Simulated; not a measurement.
Field gradients at the nuclei in ZnP4

The cell is a computed structure from the Materials Project (it need not be an observed phase).

Space group P4_12_12 (No. 92); a = 5.0459, c = 14.6337 Å.

| site | Wyckoff | site symmetry | x | y | z |
| --- | --- | --- | --- | --- | --- |
| Zn | 4a | ..2 | 0.8020 | 0.8020 | 0.5000 |
| P5 | 8b | 1 | 0.9239 | 0.3198 | 0.2990 |
| P9 | 8b | 1 | 0.0985 | 0.9878 | 0.3748 |

One atom of each set is listed.

All values are calculated (DFT, r2SCAN, plane waves and PAW, scalar-relativistic, 500 eV cutoff, Γ-centred 7×7×3 k-points, Fermi–Dirac smearing 0.05 eV), not measured.

V_zz is the principal component of the electric field gradient with the largest magnitude, η = (V_xx − V_yy)/V_zz and C_Q = eQV_zz/h.

⁶⁷Zn: I = 5/2, Q = 122.0 mb. Nuclear quadrupole moments: year-2017 set (Pyykkö).

```
site  atoms                              first shell  V_zz (10²¹ V/m²)     η  C_Q (MHz)
  Zn      4                       6 P at 2.54–2.79 Å              5.93  0.05       17.5
  P5      8  3 P at 2.19–2.26 Å; also 1 Zn at 2.79 Å             -7.43  0.13          –
  P9      8  2 P at 2.19–2.21 Å, 2 Zn at 2.54–2.56 Å             -9.10  0.73          –
```

The structure holds P–P bonds (2.19 Å). At P5 V_zz stands upright on the plane through its three neighbours (within 5°).

P has no stable isotope with a ground-state quadrupole moment in the table, so no C_Q is given.

With these PAW files V_zz is typically within 2 to 3 % of all-electron values, but misses above 10 % occur on Zn.

The run behind this (20 atoms in its input) needed 3.5 min on one thread of Arm Neoverse V1. The command was `dft run input.yaml --threads 1 --pin off --max-ram 2560MiB --backend cpu --events-out ev --progress --plain --runs-dir out`. The host was shared, so the time is rough. The program was a development build.
